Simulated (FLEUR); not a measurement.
A run of FLEUR MaX-R8.1 (later development tree) is set up as follows.

File inp.xml:

```xml
<?xml version="1.0" encoding="UTF-8" standalone="no"?>
<fleurInput fleurInputVersion="0.39">
   <comment>
      FeSi2                                                                                               
   </comment>
   <calculationSetup>
      <cutoffs Kmax="5.13" Gmax="15.9" GmaxXC="15.9" numbands="0"/>
      <scfLoop itmax="100" minDistance="0.0002" maxIterBroyd="50" imix="Anderson" alpha="0.05" precondParam="0.0" spinf="2.0" sdNocoIR="T"/>
      <coreElectrons ctail="T" frcor="F" kcrel="0" coretail_lmax="0"/>
      <xcFunctional name="PBEs" relativisticCorrections="F"/>
      <magnetism jspins="2"/>
      <soc l_soc="F" theta="0.0" phi="0.0" spav="F"/>
      <expertModes spex="0" secvar="F"/>
      <geometryOptimization l_f="F" forcealpha="1.0" forcemix="BFGS" epsdisp="0.00001" epsforce="0.00001"/>
      <ldaU l_linMix="F" mixParam="0.05" spinf="1.0"/>
   </calculationSetup>
   <cell>
      <bzIntegration valenceElectrons="40.0" mode="hist" fermiSmearingEnergy="0.00183747">
         <kPointListSelection listName="default-1"/>
         <!-- k-points included here -->
         <xi:include xmlns:xi="http://www.w3.org/2001/XInclude" href="kpts.xml"> </xi:include>
      </bzIntegration>
      <!-- symmetry operations included here -->
      <xi:include xmlns:xi="http://www.w3.org/2001/XInclude" href="sym.xml"> </xi:include>
      <bulkLattice scale="1.0">
         <bravaisMatrix>
            <row-1>    5.0720249184263997     0.0000000000000000     0.0000000000000000</row-1>
            <row-2>    0.0000000000000000     5.0720249184263997     0.0000000000000000</row-2>
            <row-3>    0.0000000000000000     0.0000000000000000     9.6905155669488003</row-3>
         </bravaisMatrix>
      </bulkLattice>
   </cell>
   <atomSpecies>
      <species name="Iron (Fe) 3.000" element="Fe" atomicNumber="26">
         <mtSphere radius="2.16" gridPoints="721" logIncrement="0.017"/>
         <atomicCutoffs lmax="9" lnonsphr="9"/>
         <electronConfig flipSpins="F">
            <coreConfig>(1s1/2) (2s1/2) (2p1/2) (2p3/2)</coreConfig>
            <valenceConfig>(3s1/2) (3p1/2) (3p3/2) (4s1/2) (3d3/2) (3d5/2)</valenceConfig>
            <stateOccupation state="(3d3/2)" spinUp="1.5" spinDown="0.9"/>
            <stateOccupation state="(3d5/2)" spinUp="3.0" spinDown="0.6"/>
         </electronConfig>
         <energyParameters s="4" p="4" d="3" f="4"/>
         <ldaU l="2" U="2" J="0.0" l_amf="F"/>
         <lo type="SCLO" l="0" n="3" eDeriv="0"/>
         <lo type="SCLO" l="1" n="3" eDeriv="0"/>
         <lo type="SCLO" l="1" n="3" eDeriv="1"/>
         <lo type="SCLO" l="3" n="4" eDeriv="2"/>
      </species>
      <species name="Silicon (Si)" element="Si" atomicNumber="14">
         <mtSphere radius="1.91" gridPoints="639" logIncrement="0.018"/>
         <atomicCutoffs lmax="8" lnonsphr="8"/>
         <electronConfig flipSpins="F">
            <coreConfig>(1s1/2)</coreConfig>
            <valenceConfig>(2s1/2) (2p1/2) (2p3/2) (3s1/2) (3p1/2) (3p3/2)</valenceConfig>
            <stateOccupation state="(3p1/2)" spinUp="0.333333" spinDown="0.333333"/>
            <stateOccupation state="(3p3/2)" spinUp="0.666667" spinDown="0.666667"/>
         </electronConfig>
         <energyParameters s="3" p="3" d="3" f="4"/>
         <lo type="SCLO" l="0" n="2" eDeriv="0"/>
         <lo type="SCLO" l="1" n="2" eDeriv="0"/>
         <lo type="SCLO" l="2" n="3" eDeriv="2"/>
         <lo type="SCLO" l="3" n="4" eDeriv="2"/>
      </species>
   </atomSpecies>
   <atomGroups>
      <atomGroup species="Iron (Fe) 3.000">
         <relPos label="                   1">.0000000000 .0000000000 .0000000000</relPos>
         <force calculate="T" relaxXYZ="TTT"/>
      </atomGroup>
      <atomGroup species="Silicon (Si)">
         <relPos label="                   2">1.000/2.000 1.000/2.000 -.2700000000</relPos>
         <relPos label="                   3">1.000/2.000 1.000/2.000 .2700000000</relPos>
         <force calculate="T" relaxXYZ="TTT"/>
      </atomGroup>
   </atomGroups>
   <output dos="F" band="F" slice="F">
      <checks vchk="F" cdinf="F"/>
      <bandDOS minEnergy="-.5*Htr" maxEnergy="0.5*Htr" sigma="0.015" storeEVData="T"/>
      <vacuumDOS vacdos="F" integ="F" star="F" nstars="0" locx1="0.0" locy1="0.0" locx2="0.0" locy2="0.0" nstm="0" tworkf="0.0"/>
      <unfoldingBand unfoldBand="F" supercellX="1" supercellY="1" supercellZ="1"/>
      <plotting iplot="0" polar="F">
         <plot TwoD="T" vec1="  1.0  0.0  0.0" vec2="  0.0  1.0  0.0" vec3="  0.0  0.0  1.0" zero="  0.0  0.0  0.0" file="plot"/>
      </plotting>
      <chargeDensitySlicing numkpt="0" minEigenval="0.0" maxEigenval="0.0" nnne="0" pallst="F"/>
      <specialOutput eonly="F"/>
      <moessbauerParams electricFieldGradient="T" isomerShift="T" coreHyperfine="T" valenceHyperfine="T"/>
      <magneticCircularDichroism mcd="F" energyLo="-10.0" energyUp="0.0"/>
   </output>
  <!-- We include the file relax.xml here to enable relaxations (see documentation) -->
  <xi:include xmlns:xi="http://www.w3.org/2001/XInclude" href="relax.xml"> <xi:fallback/> </xi:include>
</fleurInput>
```

crystal.txt

```
FeSi2
&input cartesian=F /
2.6840000000  0.0000000000  0.0000000000
0.0000000000  2.6840000000  0.0000000000
0.0000000000  0.0000000000  5.1280000000
1.8897261246
1.0 1.0 1.0

3
26 0.0000000000  0.0000000000  0.0000000000 : 3.000
14 0.5000000000  0.5000000000  0.7300000000
14 0.5000000000  0.5000000000  0.2700000000

&kpt div1=8 div2=8 div3=4 gamma=T /
```

Potentials or basis: all-electron, FLAPW.

Launch:

```console
$ inpgen -f crystal.txt -profile fastHighL
$ # inp.xml edited to the form shown
$ fleur_MPI
```

(1) What does it give for the band gap on the k mesh?

(2) What does it give for the net moment?

## Answers

(1) none (metal or under the smearing width).

(2) 0.14 μB per cell.

Caveat: the U is typed as a test and isn't derived for this compound.

Run time: the PBEsol+U single point behind this (3 atoms in its input) took 14 min on one thread of Arm Neoverse V2. Command: `inpgen -f crystal.txt -profile fastHighL; fleur_MPI`. The host was shared with other jobs.
